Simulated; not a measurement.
## Fixed-spin-moment curve of NbCr2

We look at NbCr2: an experimental structure (space group Fd-3m), with 6 atoms per cell. Source: COD entry 1524739, which need not be the ambient phase.

```
Nb Cr
1.0
     0.00000    3.48700    3.48700
     3.48700    0.00000    3.48700
     3.48700    3.48700    0.00000
Nb Cr
2 4
Direct
  0.50000 0.50000 0.50000
  0.75000 0.75000 0.75000
  0.12500 0.12500 0.12500
  0.62500 0.12500 0.12500
  0.12500 0.12500 0.62500
  0.12500 0.62500 0.12500
```

Site labels below count the atoms in this order, from 1.

Method: DFT, PBE, PAW, plane waves, scalar-relativistic.

- Plane-wave cutoff: 420 eV
- k-point mesh: 6×6×6 (Γ-centred)
- Occupations: Fermi–Dirac smearing, 0.1 eV

Moments by site are taken inside atomic spheres; the rest lies between them.

For a metal this mesh leaves errors of several meV/atom.

The total moment of the cell is held fixed (separate Fermi levels for the two spins), shared at the start among the Nb, Cr atoms with one sign; no search for lower states follows. F is the free energy per cell, and F(lowest) that of the lowest run, the runs with a free moment included. Each row is one local solution, which need not be the lowest state at that M. The run at M = 0 starts without moments and gives the spin-unpolarised solution; a state with cancelling moments wasn't tried, and may lie lower.

The run at M = 4.20 μB took 4.4 s on 2 threads of x86-64 server CPU, with other jobs on the host, peak memory 0.5 GiB.

| fixed M (μB/cell) | F − F(lowest) (meV/cell) | moments of Nb1 Nb2 Cr3 Cr4 Cr5 Cr6 (μB) |
| --- | --- | --- |
| 0.00 | 0 | 0.00 0.00 0.00 0.00 0.00 0.00 |
| 1.05 | 39 | 0.05 0.05 0.20 0.20 0.20 0.20 |
| 2.10 | 189 | 0.08 0.08 0.42 0.42 0.42 0.42 |
| 3.15 | 489 | 0.12 0.12 0.61 0.61 0.61 0.61 |
| 4.20 | ? | ? |
| 5.25 | 1357 | 0.20 0.20 0.99 0.99 0.99 0.99 |
| 6.30 | ? | ? |
| 7.35 | 2456 | 0.25 0.25 1.38 1.38 1.38 1.38 |
| 8.40 | 3080 | 0.26 0.26 1.60 1.60 1.60 1.60 |

Question: Fill in the row for M = 4.20 μB.

Answer: 892 meV; moments Nb1 0.16, Nb2 0.16, Cr3 0.80, Cr4 0.80, Cr5 0.80, Cr6 0.80 μB.

Question: Fill in the row for M = 6.30 μB.

Answer: 1878 meV; moments Nb1 0.23, Nb2 0.23, Cr3 1.18, Cr4 1.18, Cr5 1.18, Cr6 1.18 μB.

With the constraint released: “parallel moments scaled by 0.1, free total moment [Nb1 0.10, Nb2 0.10, Cr3 0.30, Cr4 0.30, Cr5 0.30, Cr6 0.30 μB]” ends at 0.00 μB, 0 meV; “parallel moments, free total moment [Nb1 1.00, Nb2 1.00, Cr3 3.00, Cr4 3.00, Cr5 3.00, Cr6 3.00 μB]” ends at 0.00 μB, 0 meV.
